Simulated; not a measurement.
AlCu:

```
CELL_PARAMETERS angstrom
4.05572 0.00000 0.00000
2.01030 5.98666 0.00000
2.02130 2.08932 5.61687
ATOMIC_POSITIONS crystal
Cu 0.10905 0.22745 0.55437
Cu 0.89095 0.77255 0.44563
Cu 0.26030 0.75849 0.72417
Cu 0.73970 0.24151 0.27583
Cu 0.00000 0.00000 0.00000
Al 0.37683 0.00623 0.23941
Al 0.62317 0.99377 0.76059
Al 0.15485 0.53952 0.15042
Al 0.84515 0.46048 0.84958
Al 0.50000 0.50000 0.50000
```

The cell comes from a database or a generator and needn't be the stable form of this composition.

```yaml
Program: an electronic-structure code
Task: single point
Functional: PBE
Potentials_or_basis: built-in PAW
Cutoff: "420 eV (not typed: the program's choice for these potentials)"
k_mesh: 7 × 5 × 5
Occupations: fermi-dirac, width 0.05 eV
Spin: no spin polarisation
```

On this cell: pressure 4.1 GPa; largest force 0.073 eV/Å; band gap on the k mesh none (metal or under the smearing width).

The same run follows on a disturbed copy (atoms moved at random, drawn with an rms of 0.05 Å):

```
CELL_PARAMETERS angstrom
4.05572 0.00000 0.00000
2.01030 5.98666 0.00000
2.02130 2.08932 5.61687
ATOMIC_POSITIONS crystal
Cu 0.09715 0.22239 0.56470
Cu 0.88608 0.77450 0.44687
Cu 0.25687 0.76221 0.71859
Cu 0.74202 0.23910 0.27522
Cu 0.99276 0.99859 0.99633
Al 0.37722 0.01229 0.23728
Al 0.61125 0.00091 0.76138
Al 0.16080 0.53665 0.15280
Al 0.83968 0.46447 0.84593
Al 0.50562 0.51008 0.49959
```

**Question.** What changes?

**Answer.** The energy (extrapolated to zero smearing) moves by +8.5 meV/atom; pressure 4.4 GPa; largest force 0.896 eV/Å; band gap on the k mesh none (metal or under the smearing width).

Forces in eV/Å, atoms in the order of the input:
```
Cu   0.219  0.257 -0.567
Cu   0.240  0.077 -0.201
Cu  -0.093  0.209  0.412
Cu   0.042  0.356  0.086
Cu   0.199  0.090  0.401
Al  -0.282 -0.093 -0.073
Al   0.011 -0.169  0.039
Al  -0.065  0.028 -0.138
Al   0.161 -0.025  0.333
Al  -0.433 -0.729 -0.291
```

Stress tensor (GPa, compression positive):
```
 5.17  0.05 -0.12
 0.05  4.32 -0.05
-0.12 -0.05  3.85
```

Cost: of two timed runs behind this (PBE single point; inputs of 10 atoms), the shorter took 14 s of wall time and the longer 38 s, on 4 threads of Arm Neoverse V1. Launch command: `dft run input.yaml --threads 4 --pin off --max-ram 11264MiB --backend cpu --events-out ev --progress --plain --runs-dir out`. The hosts were shared, so the times are rough. The program was a development build.
